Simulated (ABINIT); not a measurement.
# Ti (Im-3m) in ABINIT: further runs

The runs below take Ti through equation of state, band structure, with AM05+D4, BP86+D4, PBEsol+D3, SCAN, PBE+D4.

All numbers are computed with ABINIT 10.8.3 (patched build); they aren't measurements. Logs are shortened: lines on timing, memory, paths and dates and some standing lists are left out, and cuts for length are marked. The log counts tension as positive stress, the text compression.

### Step 1. The structure

The structure is cubic, space group Im-3m (No. 229). Conventional cell: a = 3.282 Å, b = 3.282 Å, c = 3.282 Å, α = 90.00°, β = 90.00°, γ = 90.00°. Ti (site symmetry m-3m) has 8 Ti at 2.84 Å as nearest neighbours.

This isn't the form of Ti at room conditions, which is hcp.

### Step 2. Equation of state, AM05+D4

Input file run.py:

```python
import json, os
import numpy as np
from ase.eos import EquationOfState
from ase.units import GPa
from ase.calculators.mixing import SumCalculator
from dftd4.ase import DFTD4
from ase.calculators.abinit import Abinit, AbinitProfile
from ase import Atoms

atoms = Atoms(['Ti'],
              cell=[[-1.641, 1.641, 1.641], [1.641, -1.641, 1.641], [1.641, 1.641, -1.641]],
              scaled_positions=[[0.0, 0.0, 0.0]],
              pbc=True)

profile = AbinitProfile(command='abinit', pp_paths=[os.path.abspath('pseudos')])
params = dict(
    pps='pawxml', xc='PBE',
    ecut=408.1708,
    pawecutdg=816.3416,
    kptopt=1,
    ngkpt=[11, 11, 11],
    nshiftk=1,
    shiftk=[0.0, 0.0, 0.0],
    ixc=-120135,
    nband=10,
    occopt=3,
    tsmear=0.05,
    nstep=100,
    tolvrs=1e-09,
    prtwf=0,
    prtden=0,
)

cell0 = atoms.cell.copy()
volumes, energies = [], []
for i, x in enumerate([0.94, 0.96, 0.98, 1.0, 1.02, 1.04, 1.06]):
    atoms.set_cell(cell0 * x ** (1 / 3), scale_atoms=True)
    atoms.calc = SumCalculator([Abinit(profile=profile, directory=f'v{i}', **params), DFTD4(method='am05')])
    volumes.append(atoms.get_volume() / len(atoms))
    dft, disp = atoms.calc.mixer.calcs
    energies.append((dft.get_property('free_energy', atoms) + disp.get_property('energy', atoms)) / len(atoms))
    print(f'{x:5.2f} {volumes[-1]:10.5f} A^3/atom {energies[-1]:14.6f} eV/atom', flush=True)
    json.dump(dict(volumes=volumes, energies=energies), open('results.json', 'w'))
v0, e0, b0 = EquationOfState(volumes, energies, eos='vinet').fit()
print(f'V0 {v0:.4f} A^3/atom  E0 {e0:.6f} eV/atom  B0 {b0 / GPa:.2f} GPa')
```

Potentials or basis: JTH PAW PBE v2.0.

The run is started by

```sh
python run.py
```

Log:

```text
0.94   16.61551 A^3/atom   -1593.358988 eV/atom
 0.96   16.96903 A^3/atom   -1593.354027 eV/atom
 0.98   17.32255 A^3/atom   -1593.343998 eV/atom
 1.00   17.67607 A^3/atom   -1593.329809 eV/atom
 1.02   18.02959 A^3/atom   -1593.311981 eV/atom
 1.04   18.38311 A^3/atom   -1593.290775 eV/atom
 1.06   18.73664 A^3/atom   -1593.266133 eV/atom
V0 16.4431 A^3/atom  E0 -1593.359685 eV/atom  B0 116.13 GPa
```

abinit.in:

```text
ecut 408.1708 eV
ixc -120135
kptopt 1
natom 1
nband 10
ngkpt
11 11 11
nshiftk 1
nsppol 1
nstep 100
occopt 3
pawecutdg 816.3416 eV
prtden 0
prtwf 0
shiftk
0.0 0.0 0.0
tolvrs 1e-09
tsmear 0.05 eV
#Definition of the unit cell
acell
1.00000000000000 1.00000000000000 1.00000000000000 Angstrom
rprim
-1.67318464159486 1.67318464159486 1.67318464159486
1.67318464159486 -1.67318464159486 1.67318464159486
1.67318464159486 1.67318464159486 -1.67318464159486
chkprim 0 # Allow non-primitive cells
#Definition of the atom types
ntypat 1
znucl 22
#Enumerate different atomic species
typat
 1
pseudos "./pseudos/Ti.GGA_PBE-JTH.xml"
#Definition of the atoms
xcart
0.00000000000000 0.00000000000000 0.00000000000000
chkexit 1 # abinit.exit file in the running directory terminates after the current SCF
```

abinit.abo:

```text
.Version 10.8.3 of ABINIT
 Symmetries : space group Im -3 m (#229); Bravais cI (body-center cubic)
================================================================================
 Values of the parameters that define the memory need of the present run
     intxc =       0    ionmov =       0      iscf =      17    lmnmax =      18
     lnmax =       6     mgfft =      20  mpssoang =       3    mqgrid =    3001
     natom =       1  nloc_mem =       2    nspden =       1   nspinor =       1
    nsppol =       1      nsym =      48    n1xccc =       1    ntypat =       1
    occopt =       3   xclevel =       2
       mpw =         370          nfft =        8000          nkpt =          56
 PAW method is used; the additional fine FFT grid is defined by:
   mgfftf=        30    nfftf =     27000
================================================================================
================================================================================

--------------------------------------------------------------------------------
------------- Echo of variables that govern the present computation ------------
--------------------------------------------------------------------------------
 -outvars: echo values of preprocessed input variables --------
            acell      1.8897261259E+00  1.8897261259E+00  1.8897261259E+00 Bohr
              amu      4.78800000E+01
          chkexit           1
          chkprim           0
             ecut      1.50000002E+01 Hartree
                       outvar_i_n : Printing only first  50 k-points.
              ixc     -120135
                       outvar_i_n : Printing only first  50 k-points.
         kptrlatt       11    0    0      0   11    0      0    0   11
          kptrlen      6.02415378E+01
            natom           1
            nband          10
            ngfft          20      20      20
          ngfftdg          30      30      30
             nkpt          56
            nstep         100
             nsym          48
           ntypat           1
                       prtocc : prtvol=0, do not print more k-points.
           occopt           3
        pawecutdg      3.00000005E+01 Hartree
         pawxcdev           0
           prtden           0
            prtwf           0
            rprim     -1.6731846416E+00  1.6731846416E+00  1.6731846416E+00
                       1.6731846416E+00 -1.6731846416E+00  1.6731846416E+00
                       1.6731846416E+00  1.6731846416E+00 -1.6731846416E+00
          spgroup         229
           tolvrs      1.00000000E-09
           tsmear      1.83746611E-03 Hartree
            typat      1
           useylm           1
                       outvars : Printing only first  50 k-points.
            znucl       22.00000

================================================================================

 chkinp: Checking input parameters for consistency.

================================================================================
== DATASET  1 ==================================================================

--- !DatasetInfo
iteration_state: {dtset: 1, }
dimensions: {natom: 1, nkpt: 56, mband: 10, nsppol: 1, nspinor: 1, nspden: 1, mpw: 370, }
cutoff_energies: {ecut:  15.0, pawecutdg:  30.0, }
electrons: {nelect:   1.20000000E+01, charge:   0.00000000E+00, occopt:   3.00000000E+00, tsmear:   1.83746611E-03, }
meta: {optdriver: 0, ionmov: 0, optcell: 0, iscf: 17, paral_kgb: 0, }
...

 Real(R)+Recip(G) space primitive vectors, cartesian coordinates (Bohr,Bohr^-1):
 R(1)= -3.1618607  3.1618607  3.1618607  G(1)=  0.0000000  0.1581347  0.1581347
 R(2)=  3.1618607 -3.1618607  3.1618607  G(2)=  0.1581347  0.0000000  0.1581347
 R(3)=  3.1618607  3.1618607 -3.1618607  G(3)=  0.1581347  0.1581347  0.0000000
 Unit cell volume ucvol=  1.2644108E+02 bohr^3
 Angles (23,13,12)=  1.09471221E+02  1.09471221E+02  1.09471221E+02 degrees

 Coarse grid specifications (used for wave-functions):

 getcut: wavevector=  0.0000  0.0000  0.0000  ngfft=  20  20  20
         ecut(hartree)=     15.000   => boxcut(ratio)=   2.09990

 Fine grid specifications (used for densities):

 getcut: wavevector=  0.0000  0.0000  0.0000  ngfft=  30  30  30
         ecut(hartree)=     30.000   => boxcut(ratio)=   2.22173

 getcut : COMMENT -
  Note that boxcut > 2.2 ; recall that boxcut=Gcut(box)/Gcut(sphere) = 2
  is sufficient for exact treatment of convolution.
  Such a large boxcut is a waste : you could raise ecut
  e.g. ecut=   37.020778 Hartrees makes boxcut=2

--- Pseudopotential description ------------------------------------------------
- pspini: atom type   1  psp file is <dir>
 Pseudopotential format is: paw10
 basis_size (lnmax)=  6 (lmn_size= 18), orbitals=   0   0   1   1   2   2
 Spheres core radius: rc_sph= 2.30802695
 Shapefunction is BESSEL type: shapef(r,l)=aa(1,l)*jl(q(1,l)*r)+aa(2,l)*jl(q(2,l)*r)
 Radius for shape functions =  2.01037111
 Compensation charge density is not taken into account in XC energy/potential

   3.05946380E+02                                ecore*ucvol(ha*bohr**3)
--------------------------------------------------------------------------------

[... 7 lines left out ...]

     iter   Etot(hartree)      deltaE(h)  residm     nres2
 ETOT  1  -57.769976491655    -5.777E+01 7.202E+00 6.686E+00
 ETOT  2  -58.549259292448    -7.793E-01 7.199E-02 6.663E-01
 ETOT  3  -58.548113478863     1.146E-03 2.596E-02 2.751E-01
 ETOT  4  -58.547397518921     7.160E-04 6.703E-03 6.244E-03
 ETOT  5  -58.547437598459    -4.008E-05 2.597E-03 2.985E-05
 ETOT  6  -58.547438381607    -7.831E-07 8.372E-04 5.002E-05
 ETOT  7  -58.547438195467     1.861E-07 5.361E-05 2.074E-08
 ETOT  8  -58.547438198839    -3.371E-09 8.133E-05 2.531E-08
 ETOT  9  -58.547438198779     5.975E-11 1.288E-05 2.930E-09
 ETOT 10  -58.547438198774     5.009E-12 7.714E-06 3.078E-10

 At SCF step   10       nres2   =  3.08E-10 < tolvrs=  1.00E-09 =>converged.

 Cartesian components of stress tensor (hartree/bohr^3)
  sigma(1 1)=  3.70974212E-04  sigma(3 2)=  0.00000000E+00
  sigma(2 2)=  3.70974212E-04  sigma(3 1)=  0.00000000E+00
  sigma(3 3)=  3.70974212E-04  sigma(2 1)=  0.00000000E+00

--- !ResultsGS
iteration_state: {dtset: 1, }
comment   : Summary of ground state results
lattice_vectors:
- [ -3.1618607,   3.1618607,   3.1618607, ]
- [  3.1618607,  -3.1618607,   3.1618607, ]
- [  3.1618607,   3.1618607,  -3.1618607, ]
lattice_lengths: [   5.47650,    5.47650,    5.47650, ]
lattice_angles: [109.471, 109.471, 109.471, ] # degrees, (23, 13, 12)
lattice_volume:   1.2644108E+02
convergence: {deltae:  5.009E-12, res2:  3.078E-10, residm:  7.714E-06, diffor: null, }
etotal    :  -5.85474382E+01
entropy   :   0.00000000E+00
fermie    :   2.43127482E-01
cartesian_stress_tensor: # hartree/bohr^3
- [  3.70974212E-04,   0.00000000E+00,   0.00000000E+00, ]
- [  0.00000000E+00,   3.70974212E-04,   0.00000000E+00, ]
- [  0.00000000E+00,   0.00000000E+00,   3.70974212E-04, ]
pressure_GPa:  -1.0914E+01
xred      :
- [  0.0000E+00,   0.0000E+00,   0.0000E+00, Ti]
cartesian_forces: # hartree/bohr
- [ -0.00000000E+00,  -0.00000000E+00,  -0.00000000E+00, ]
force_length_stats: {min:   0.00000000E+00, max:   0.00000000E+00, mean:   0.00000000E+00, }
...

 Integrated electronic density in atomic spheres:
 ------------------------------------------------
 Atom  Sphere_radius  Integrated_density
    1        2.30803         10.09014660

================================================================================

 ----iterations are completed or convergence reached----

 Mean square residual over all n,k,spin=   26.356E-09; max=  77.141E-07
 reduced coordinates (array xred) for    1 atoms
       0.000000000000      0.000000000000      0.000000000000
 rms dE/dt=  0.0000E+00; max dE/dt=  0.0000E+00; dE/dt below (all hartree)
    1       0.000000000000      0.000000000000      0.000000000000

 cartesian coordinates (angstrom) at end:
    1      0.00000000000000     0.00000000000000     0.00000000000000

 cartesian forces (hartree/bohr) at end:
    1     -0.00000000000000    -0.00000000000000    -0.00000000000000
 frms,max,avg= 0.0000000E+00 0.0000000E+00   0.000E+00  0.000E+00  0.000E+00 h/b

 cartesian forces (eV/Angstrom) at end:
    1     -0.00000000000000    -0.00000000000000    -0.00000000000000
 frms,max,avg= 0.0000000E+00 0.0000000E+00   0.000E+00  0.000E+00  0.000E+00 e/A
 length scales=  1.889726125908  1.889726125908  1.889726125908 bohr
              =  1.000000000000  1.000000000000  1.000000000000 angstroms
 Fermi (or HOMO) energy (hartree) =   0.24313   Average Vxc (hartree)=  -0.39648
 Eigenvalues (hartree) for nkpt=  56  k points:
 kpt#   1, nband= 10, wtk=  0.00075, kpt=  0.0000  0.0000  0.0000 (reduced coord)
  -1.82655   -0.94842   -0.94842   -0.94842    0.03103    0.27716    0.27716    0.27716
   0.33633    0.33633
      occupation numbers for kpt#   1
   2.00000    2.00000    2.00000    2.00000    2.00000    0.00000    0.00000    0.00000
   0.00000    0.00000
 prteigrs : prtvol=0 or 1, do not print more k-points.

--- !EnergyTerms
iteration_state     : {dtset: 1, }
comment             : Components of total free energy in Hartree
kinetic             :  7.66929491753301E+00
hartree             :  1.19756248709829E+01
xc                  : -3.16458666541833E+00
Ewald energy        : -4.14352229086797E+01
psp_core            :  2.41967544239491E+00
local_psp           : -3.58608273209563E+01
PAW spherical_terms : -1.50490469638751E-01
internal            : -5.85465321337823E+01
'-kT*entropy'       : -9.05837164752940E-04
total_energy        : -5.85474379709470E+01
total_energy_eV     : -1.59315694834005E+03
...

--- !EnergyTermsDC
iteration_state     : {dtset: 1, }
comment             : '"Double-counting" decomposition of free energy'
band_energy         : -8.61045796076958E+00
Ewald energy        : -4.14352229086797E+01
psp_core            :  2.41967544239491E+00
xc_dc               : -1.15848853207451E+01
PAW spherical_terms :  6.64358386190227E-01
internal            : -5.85465323616092E+01
'-kT*entropy'       : -9.05837164752940E-04
total_energy_dc     : -5.85474381987740E+01
total_energy_dc_eV  : -1.59315695453954E+03
...

--- !EnergyTermsWithPAWCore
iteration_state     : {dtset: 1, }
comment             : 'Components of total free energy, including PAW core contributions'
Total energy        : -8.52123175967316E+02
Total energy DC     : -8.52123176195143E+02
Total energy (eV)   : -2.31874528703987E+04
Total energy DC (eV): -2.31874528765982E+04
...

 Cartesian components of stress tensor (hartree/bohr^3)
  sigma(1 1)=  3.70974212E-04  sigma(3 2)=  0.00000000E+00
  sigma(2 2)=  3.70974212E-04  sigma(3 1)=  0.00000000E+00
  sigma(3 3)=  3.70974212E-04  sigma(2 1)=  0.00000000E+00

-Cartesian components of stress tensor (GPa)         [Pressure= -1.0914E+01 GPa]
- sigma(1 1)=  1.09144381E+01  sigma(3 2)=  0.00000000E+00
- sigma(2 2)=  1.09144381E+01  sigma(3 1)=  0.00000000E+00
- sigma(3 3)=  1.09144381E+01  sigma(2 1)=  0.00000000E+00

== END DATASET(S) ==============================================================
================================================================================

 -outvars: echo values of variables after computation  --------
            acell      1.8897261259E+00  1.8897261259E+00  1.8897261259E+00 Bohr
           etotal     -5.8547438199E+01
            fcart     -0.0000000000E+00 -0.0000000000E+00 -0.0000000000E+00
            rprim     -1.6731846416E+00  1.6731846416E+00  1.6731846416E+00
                       1.6731846416E+00 -1.6731846416E+00  1.6731846416E+00
                       1.6731846416E+00  1.6731846416E+00 -1.6731846416E+00
           strten      3.7097421214E-04  3.7097421214E-04  3.7097421214E-04
                       0.0000000000E+00  0.0000000000E+00  0.0000000000E+00
 Calculation completed.
```

It took 78 s on 1 thread of Intel Xeon at 2.70GHz, shared host; peak memory 0.09 GiB.

Results:

- Equilibrium volume: 16.44 Å³/atom (rough: see the caveat)
- Bulk modulus: 117 GPa (rough)

Energy against volume, from the lowest point:
```csv
volume (Å³/atom),energy (meV/atom)
16.616,0.00
16.969,4.96
17.323,14.99
17.676,29.18
18.030,47.01
18.383,68.21
18.737,92.85
```

Caveat: pressures at fixed basis lie under the slope of the energies; the minimum lies near or beyond the end of the volumes run; the log and the count of SCF iterations are those of the last ABINIT call alone; the PAW data sets were made with another functional, which shifts forces and pressure a little.

(Continued in part 2 of 2.)
